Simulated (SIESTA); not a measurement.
AlGaN2:

```xyz
4
Lattice="3.1453 0.0000 0.0000 -1.5726 2.7239 0.0000 0.0000 0.0000 5.0969" Properties=species:S:1:pos:R:3 pbc="T T T"
Ga    1.5726    0.9080    2.5340
Al    0.0000    0.0000    5.0931
N     0.0000    0.0000    3.2017
N     1.5726    0.9080    0.5699
```

The cell comes from a database or a generator and needn't be the stable form of this composition.

Base run:

```yaml
Program: SIESTA 5.4.2
Functional: PBEsol
Potentials_or_basis: PseudoDojo 0.4 standard (PBEsol files)
Basis: DZP (energy shift 0.003 Ry; two zetas on semicore shells)
Grid_cutoff: 800 Ry
Energy_shift: 0.003 Ry
k_mesh: 10 × 10 × 5
Occupations: fermi-dirac, width 0.05 eV
Spin: no spin polarisation
```

Its results: band gap on the k mesh 2.95 eV, direct; pressure 2.5 GPa; largest force 0.077 eV/Å.

Task: The run is repeated on the same cell with these changes: functional from PBEsol to LDA; potentials or basis from PseudoDojo 0.4 standard (PBEsol files) to PseudoDojo 0.4 standard (LDA files). What comes out?

Result: Band gap on the k mesh 3.04 eV, direct; pressure -3.2 GPa; largest force 0.083 eV/Å.

Caveats: the basis of atomic orbitals isn't converged, which shifts pressures, moduli and gaps.

Not every run made on this cell is shown here.

Wall times with 4 atoms in the input: LDA band structure, 3 min; PBEsol band structure, 3.2 min. They ran on one thread of Arm Neoverse V2. Launch command of the longer: `siesta AlGaN2.fdf > AlGaN2.out 2>&1`. The times give a sense of scale, and aren't a controlled comparison. The hosts were shared with other jobs, which can slow a run.
